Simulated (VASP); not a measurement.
Cu2Se under changes of volume

One of the cells (16.602 Å³/atom); the others are scaled copies at fixed shape and fractional positions:

```
CELL_PARAMETERS angstrom
0.00000 2.92022 2.92022
2.92022 0.00000 2.92022
2.92022 2.92022 0.00000
ATOMIC_POSITIONS crystal
Se 0.00000 0.00000 0.00000
Cu 0.25000 0.25000 0.25000
Cu 0.75000 0.75000 0.75000
```

The cell comes from a database or a generator and needn't be the stable form of this composition.

```yaml
Program: VASP 6.6.1
Functional: PBE
Potentials_or_basis: VASP PAW PBE potentials, release 64 (Se, Cu)
Cutoff: 520 eV
k_mesh: 8 × 8 × 8
Occupations: fermi-dirac, width 0.05 eV
Spin: no spin polarisation
```

```tsv
volume (Å³/atom)	energy over the lowest point (meV/atom)	pressure (GPa)
15.300	30.77	8.2
15.625	16.61	5.7
15.951	7.10	3.6
16.602	0.00	0.0
16.927	?	?
17.253	6.02	-2.9
```

Q: What does the run at 16.927 Å³/atom give?

A: Energy over the lowest point 1.56 meV/atom; pressure -1.5 GPa.

Worked out: A Birch-Murnaghan fit of order 3 (a polynomial in V^(-2/3)) to the other rows has its minimum at 16.60 Å³/atom with B0 = V·E''(V) = 82 GPa and B' = 5.0. It gives 1.56 meV/atom at 16.927 Å³/atom, against the run's 1.56, and -dE/dV = -1.5 GPa, against -1.5.

Energies are extrapolated to zero smearing.

Caveats: the run has no spin polarisation.

Timing: 6 timed runs behind this (PBE equation of state; inputs of 3 atoms) took 40 to 48 s of wall time each (median 46 s), on one MPI rank of AMD EPYC 7R13 (Zen 3). Launch command: `mpirun -np 1 vasp_std > vasp.out`. The hosts were shared with other jobs.
